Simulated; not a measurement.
# AgPd: varying the input

The task: vary one input for AgPd at random, run each variation, and where one fails, undo its changes one group at a time.

Method: DFT PBE, scalar-relativistic, plane waves, PAW for the reference; the trials change it, as their inputs show.

5 further runs of the same task are left out: 1 that didn't finish, 4 set aside as unsound or not needed.

## (1) The structure to begin with

The structure is trigonal, space group R-3m (No. 166). Conventional cell: a = 2.824 Å, b = 2.824 Å, c = 13.903 Å, α = 90.00°, β = 90.00°, γ = 120.00°. Ag (site symmetry -3m) has 6 Ag at 2.82 Å and 6 Pd at 2.83 Å as nearest neighbours. Pd (site symmetry -3m) is surrounded by 6 Pd at 2.82 Å and 6 Ag at 2.83 Å.

Coordinates:

```
CELL_PARAMETERS angstrom
1.41194 0.81519 4.63436
-1.41194 0.81519 4.63436
0.00000 -1.63037 4.63436
ATOMIC_POSITIONS crystal
Ag 0.00000 0.00000 0.00000
Pd 0.50000 0.50000 0.50000
```

Source of the structure: the Materials Project (structure only). It is taken as it stands there.

## (2) The reference input

input.yaml reads:

```yaml
crystal:
  lattice:
    - [1.4119428162, 0.815185565, 4.6343553347]
    - [-1.4119428162, 0.815185565, 4.6343553347]
    - [0.0, -1.6303711301, 4.6343553347]
  atoms:
    - { symbol: Ag, position: [0.0, 0.0, 0.0] }
    - { symbol: Pd, position: [0.5, 0.5, 0.5] }
basis:
  ecutwfc: 420
kpoints:
  mp_grid: { grid: [6, 6, 6] }
hamiltonian:
  xc: pbe
scf:
  occupations: { method: gaussian, width: 0.1 }
output:
  forces: true
  stress: true
  eigenvalues: true
```

Its results, from an earlier run: -7281.7795 eV/atom at zero smearing, pressure 3.09 GPa, largest force 0.000 eV/Å, no gap on the mesh, in 7 SCF cycles and 3.1 s.

Settings here are deliberately varied, not converged. Energies are extrapolated to zero smearing. Many trials also carry a cap on SCF cycles, which stays when other changes are undone.

## (3) Trial 1

input.yaml, as its differences from that of step 2:

```diff
@@ -13,5 +13,5 @@
 hamiltonian:
-  xc: pbe
+  xc: rpbe
 scf:
-  occupations: { method: gaussian, width: 0.1 }
+  occupations: { method: tetrahedron }
 output:
```

Command:

```bash
$ dft run input.yaml --threads 1 --pin off --max-ram 1331MiB --backend cpu --events-out ev --progress --plain --runs-dir out
```

The program printed (excerpt; [...] marks lines left out):

```text
Warning: output.forces, output.stress, relax.cell or npt_langevin: where a Kohn–Sham band that disperses or a degenerate level is filled in part under the method tetrahedron, the forces or the stress that this run publishes need not agree with its energy (scf.occupations.method in the [...]
Warning: RAYON_NUM_THREADS=1 ignored (pool sized by the plan → 1); use --threads N
[...]
Pseudopotentials: kind: paw
Pseudopotential: Ag, paw, valence charge 19, recommended cutoff 420 eV (normal), Ag.paw
Pseudopotential: Pd, paw, valence charge 18, recommended cutoff 420 eV (normal), Pd.paw
Functional definition: RPBE
[...]
Crystal: 2 atoms, lattice volume = 32.005 Å³
Basis set: ecut = 420 eV, 645 PW (Γ), FFT grids on a1−a3, a2−a3, a3, exchange–correlation on 40×40×72 points (8 copies of the dense FFT grid, shifted against one another)
Bands: 23, of which v1, the nominal top of the filled ones, is band 19 counted from 1 (18 counted from 0)
Symmetry: 12 space group operations
Space group: R-3m (ITA 166), of the structure as read, at distance tolerance 3.2e-5 Å
k-points: 32 of 216
[...]
SCF iter   1: F=—  HF=-14579.222017 eV  |F-HF|=—  |Δ(HF+E_count)|=         —  Δρ=1.03e-2  dr2=3.98e-2  ethr=1.77e-3  ⟨swp⟩=5.6  Hψ=2993  notcnv=0
[...]
SCF iter   7: F=-14579.220340 eV  HF=-14579.220340 eV  |F-HF|=6.37e-9  |Δ(HF+E_count)|=   2.63e-5  Δρ=8.48e-6  dr2=2.31e-8  ethr=2.70e-10  ⟨swp⟩=4.1  Hψ=2470  notcnv=0
[...]
SCF converged after 7 iterations
Stability not checked: this state was not tested for a lower state beside it, because cold or Methfessel-Paxton smearing, or corrected tetrahedra, fill the levels in a way that the test cannot read (fill_not_monotonic; see scf.lower_state_search)
Free energy (F): -14579.220340 eV
[...]
E sigma→0 (E₀):  -14579.220340 eV
Entropy (-TS):   -0.002061 eV (-1.031 meV/atom)
Fermi energy:    18.338583 eV
[...]
--- Forces (eV/Å), atoms counted from 1 ---
  atom   1  Ag     0.00000000     0.00000000     0.00000000
  atom   2  Pd     0.00000000     0.00000000     0.00000000
[...]
--- Stress (GPa, compression-positive) ---
        8.470368       0.000000      -0.000000
        0.000000       8.470368       0.000000
        0.000000       0.000000       7.205723
  P = ⅓ Tr σ = 8.0488 GPa (80.488 kbar)
--- Band table (eV; the first three rows and the last of 32) ---
  k-point 0: bands = ["-73.4302", "-65.4750", "-36.8904", "-36.8427", "-36.8427", "-31.1889", "-31.1095", "-31.1095", "10.9973", "12.4768", "13.7873", "13.7873", "14.6847", "14.6847", "14.9967", "16.3134", "16.3134", "17.6556", "17.6556", "18.7127", "23.8179", "34.2383", "34.9334"]
[...]
```

It took 3.2 s on 1 thread of an x86-64 CPU, shared host; peak memory 0.31 GiB.

The run converges in 7 SCF iterations on 32 irreducible k-points: pressure 8.05 GPa, no gap on the mesh. It warns that forces and stress under tetrahedra may miss the energy's slope.

## (4) Trial 2

input.yaml, as its differences from that of step 2:

```diff
@@ -10,8 +10,12 @@
   ecutwfc: 420
+  ecutrho_ratio: 3
 kpoints:
-  mp_grid: { grid: [6, 6, 6] }
+  mp_grid: { grid: [4, 5, 1] }
 hamiltonian:
   xc: pbe
+  hubbard: { sites: [{ species: Ag, l: d, u_eff: 1.5 }] }
 scf:
-  occupations: { method: gaussian, width: 0.1 }
+  occupations: { method: fermi_dirac, width: "600 K" }
+  algorithm: direct_min
+  max_iter: 87
 output:
```

Command:

```bash
$ dft run input.yaml --threads 1 --pin off --max-ram 1331MiB --backend cpu --events-out ev --progress --plain --runs-dir out
```

The program printed (excerpt; [...] marks lines left out):

```text
Warning: basis.ecutrho_ratio = 3 (ecutrho = 1260 eV) is below the records' recommended 1680 eV
Warning: crystal.symmetry: narrowed to the stabiliser of the k-point mesh — unitary ops 12 → 2; excluded 10 operations that carry a point of the 4×5×1 mesh (shift [0, 0, 0]) off the mesh (the run samples exactly the mesh kpoints.mp_grid names, as under crystal.symmetry.detect: false, and [...]
settings of this run that can trade accuracy for cost: basis.ecutrho_ratio < 4. Do not mix this run's numbers with those of runs without the same settings; the input reference describes each key
Warning: RAYON_NUM_THREADS=1 ignored (pool sized by the plan → 1); use --threads N
[...]
Ag: projections on atomic orbitals take those of the free atom [Ar 3d10] 4s2 4p6 4d10 5s1, of charge +0.00 (hamiltonian.pseudopotentials.projection_atoms); the dataset's partial waves leave at most 1.2e-5 of an orbital's norm unspanned inside its sphere
[...]
SCF iter   7: F=-14563.788201 eV  HF=-14563.788201 eV  |F-HF|=2.28e-8  |Δ(HF+E_count)|=   5.00e-7  Δρ=1.02e-5  dr2=2.33e-8  ethr=4.99e-9  ⟨swp⟩=2.6  Hψ=476  notcnv=0
[...]
SCF converged after 7 iterations
Stability not checked: this state was not tested for a lower state beside it, because a direct minimisation reached the state, and no test of it is asked (direct_minimisation; see scf.lower_state_search)
Free energy (F): -14563.788201 eV
[...]
E sigma→0 (E₀):  -14563.782071 eV
Entropy (-TS):   -0.012261 eV (-6.130 meV/atom)
Fermi energy:    18.350758 eV
[...]
--- Forces (eV/Å), atoms counted from 1 ---
  atom   1  Ag     0.00000000     0.00000000     0.00000000
  atom   2  Pd     0.00000000     0.00000000     0.00000000
[...]
--- Stress (GPa, compression-positive) ---
        0.534743      -4.151413      -0.386364
       -4.151414       9.456073       8.228258
       -0.386362       8.228259      -3.592290
  P = ⅓ Tr σ = 2.1328 GPa (21.328 kbar)
--- Band table (eV; the first three rows and the last of 11) ---
[... band rows left out ...]
[...]
Occupation matrices written to <dir>
settings of this run that can trade accuracy for cost: basis.ecutrho_ratio < 4. Do not mix this run's numbers with those of runs without the same settings; the input reference describes each key
```

Run time: 8.3 s. Hardware: 1 thread of an x86-64 CPU, shared host; peak memory 0.31 GiB.

The run converges in 7 SCF iterations on 11 irreducible k-points: pressure 2.13 GPa, no gap on the mesh. It warns that the density cutoff lies under the recommended one; that the count of filled bands differs between k-points; that the mesh lowers the symmetry. Under a U the state reached may not be the lowest.

## (5) Trial 3

input.yaml, as its differences from that of step 2:

```diff
@@ -6,3 +6,3 @@
   atoms:
-    - { symbol: Ag, position: [0.0, 0.0, 0.0] }
+    - { symbol: ag, position: [0.0, 0.0, 0.0] }
     - { symbol: Pd, position: [0.5, 0.5, 0.5] }
@@ -16,2 +16,5 @@
   occupations: { method: gaussian, width: 0.1 }
+  mixing: { preconditioner: resta }
+  initial_density: { chi_scale: 0, normalization: atom }
+  max_iter: 40
 output:
```

Command:

```bash
$ dft run input.yaml --threads 1 --pin off --max-ram 1331MiB --backend cpu --events-out ev --progress --plain --runs-dir out
```

The program printed:

```text
Error: YAML parse error: error: line 7 column 17: `ag` is not an element symbol (H … Og, case-exact)
 --> <input>:7:17
  |
5 |     - [0.0, -1.6303711301, 4.6343553347]
6 |   atoms:
7 |     - { symbol: ag, position: [0.0, 0.0, 0.0] }
  |                 ^ `ag` is not an element symbol (H … Og, case-exact)
8 |     - { symbol: Pd, position: [0.5, 0.5, 0.5] }
9 | basis:
  |
```

It took 0.03 s on 1 thread, shared host; peak memory 0.04 GiB.

The program refuses the input.

## (6) Trial 3, with the structure set back

input.yaml, as its differences from that of step 5:

```diff
@@ -6,3 +6,3 @@
   atoms:
-    - { symbol: ag, position: [0.0, 0.0, 0.0] }
+    - { symbol: Ag, position: [0.0, 0.0, 0.0] }
     - { symbol: Pd, position: [0.5, 0.5, 0.5] }
```

Command:

```bash
$ dft run input.yaml --threads 1 --pin off --max-ram 1331MiB --backend cpu --events-out ev --progress --plain --runs-dir out
```

The program printed (excerpt; [...] marks lines left out):

```text
Warning: RAYON_NUM_THREADS=1 ignored (pool sized by the plan → 1); use --threads N
[...]
Pseudopotentials: kind: paw
Pseudopotential: Ag, paw, valence charge 19, recommended cutoff 420 eV (normal), Ag.paw
Pseudopotential: Pd, paw, valence charge 18, recommended cutoff 420 eV (normal), Pd.paw
Functional definition: PBE
[...]
Crystal: 2 atoms, lattice volume = 32.005 Å³
Basis set: ecut = 420 eV, 645 PW (Γ), FFT grids on a1−a3, a2−a3, a3, exchange–correlation on 40×40×72 points (8 copies of the dense FFT grid, shifted against one another)
Bands: 23, of which v1, the nominal top of the filled ones, is band 19 counted from 1 (18 counted from 0)
Symmetry: 12 space group operations
Space group: R-3m (ITA 166), of the structure as read, at distance tolerance 3.2e-5 Å
k-points: 32 of 216
[...]
SCF iter   1: F=—  HF=-14565.045099 eV  |F-HF|=—  |Δ(HF+E_count)|=         —  Δρ=1.41e-1  dr2=8.05e0  ethr=3.10e-3  ⟨swp⟩=4.7  Hψ=2752  notcnv=0
[...]
SCF iter  10: F=-14563.561216 eV  HF=-14563.561216 eV  |F-HF|=1.67e-9  |Δ(HF+E_count)|=   1.84e-8  Δρ=2.48e-6  dr2=2.29e-9  ethr=2.51e-10  ⟨swp⟩=2.0  Hψ=2258  notcnv=0
[...]
SCF converged after 10 iterations
Free energy (F): -14563.561216 eV
[...]
E sigma→0 (E₀):  -14563.558982 eV
Entropy (-TS):   -0.004467 eV (-2.234 meV/atom)
Fermi energy:    18.022144 eV
[...]
--- Forces (eV/Å), atoms counted from 1 ---
  atom   1  Ag    -0.00000000     0.00000000     0.00000000
  atom   2  Pd     0.00000000    -0.00000000    -0.00000000
[...]
--- Stress (GPa, compression-positive) ---
        2.775197       0.000000       0.000000
        0.000000       2.775197      -0.000000
        0.000000      -0.000000       3.724422
  P = ⅓ Tr σ = 3.0916 GPa (30.916 kbar)
--- Band table (eV; the first three rows and the last of 32) ---
  k-point 0: bands = ["-73.4982", "-65.6911", "-36.9599", "-36.9056", "-36.9056", "-31.3553", "-31.3349", "-31.3349", "10.8418", "12.3589", "13.7144", "13.7144", "14.5866", "14.5866", "14.8433", "16.1200", "16.1200", "17.4898", "17.4898", "18.5639", "23.6524", "34.1199", "34.7982"]
[...]
```

Run time: 4.6 s. Hardware: 1 thread of an x86-64 CPU, shared host; peak memory 0.3 GiB.

The run converges in 10 SCF iterations on 32 irreducible k-points: the reference's energy to 0.01 meV per atom, pressure 3.09 GPa, no gap on the mesh.

(Part 1 of 2 ends here.)
